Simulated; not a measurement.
# Gradients around a point defect in Na3P with arsenic replacing P

Defect: arsenic replacing P, neutral cell, 24 atoms; a supercell of Na3P (space group P6_3/mmc) built from an entry of the Crystallography Open Database (COD), with the ions relaxed around the defect (PBE).

Space group P-62m (No. 189); a = 8.6256, c = 8.7970 Å, γ = 120.00°.

```
site  Wyckoff  site symmetry       x       y       z
 Na1       3f            m2m  0.6622  0.6622  0.0000
 Na4       3g            m2m  0.6664  0.6664  0.5000
 Na7       2e            3.m  0.0000  0.0000  0.3329
 Na8       4h            3..  0.3333  0.6667  0.3294
Na10       6i            ..m  0.0000  0.6657  0.8284
  As       1a           -62m  0.0000  0.0000  0.0000
 P20       2c           -6..  0.3333  0.6667  0.0000
 P22       3g            m2m  0.0000  0.6664  0.5000
```

One atom of each set is listed.

Computed with an electronic-structure code: DFT, PBE, plane waves and PAW, scalar-relativistic, 420 eV cutoff, Γ-centred 3×3×2 k-points, Fermi–Dirac smearing 0.01 eV.

Conventions: |V_zz| ≥ |V_yy| ≥ |V_xx|, η = (V_xx − V_yy)/V_zz, C_Q = eQV_zz/h.

Moments used: Q(75As) = 311.0 mb; Q(23Na) = 104.0 mb. A dash for C_Q marks nuclei without such a moment.

(1) List the sites by distance from the defect with their parameters.

Answers

(1) The run is not spin-polarised.

```csv
site,atoms alike,distance (Å),V_zz (10²¹ V/m²),η,C_Q (MHz)
As,1,0.00,1.42,0.00,10.7
Na1,3,2.91,2.09,0.13,5.26
Na7,2,2.93,-0.68,0.00,-1.71
Na10,6,3.25,-0.83,0.01,-2.09
P20,2,4.98,0.70,0.00,–
P22,3,5.26,0.41,0.05,–
Na8,4,5.76,-0.81,0.00,-2.03
```

The nearest sites are listed, then the nearest (where missing) and the farthest of each element: 7 of 8 sites, with |V_zz| up to 2.07 on the others.

In the pure host the sites of Na and P aren't cubic and carry a gradient already, which isn't given here, so their values aren't the defect's effect alone.

The impurity has 11 Na at 2.91–3.25 Å.

The defect repeats with the cell of 24 atoms, so it feels its images. P20, P22 and Na8 lie about as near to a second image as to the first, so V_zz and η there (zeros too) aren't those beside a lone defect. The relaxation keeps the site symmetry -62m of the start, so the impurity can't leave its site; a start off the site could end lower. With a gap of 0.4 eV on this mesh, small gradients can still move by 0.1 × 10²¹ V/m² or more as the k-mesh gets denser.

Time and hardware: the run behind this (24 atoms in its input) took 2.7 min of wall time on one thread of Intel Xeon at 2.5 GHz (Skylake/Cascade Lake), with a peak memory of 1.1 GiB. The command was `dft run input.yaml --threads 1 --pin off --max-ram 3072MiB --backend cpu --events-out ev --progress --plain --runs-dir out`. The machine was shared with other jobs. The program was a development build.
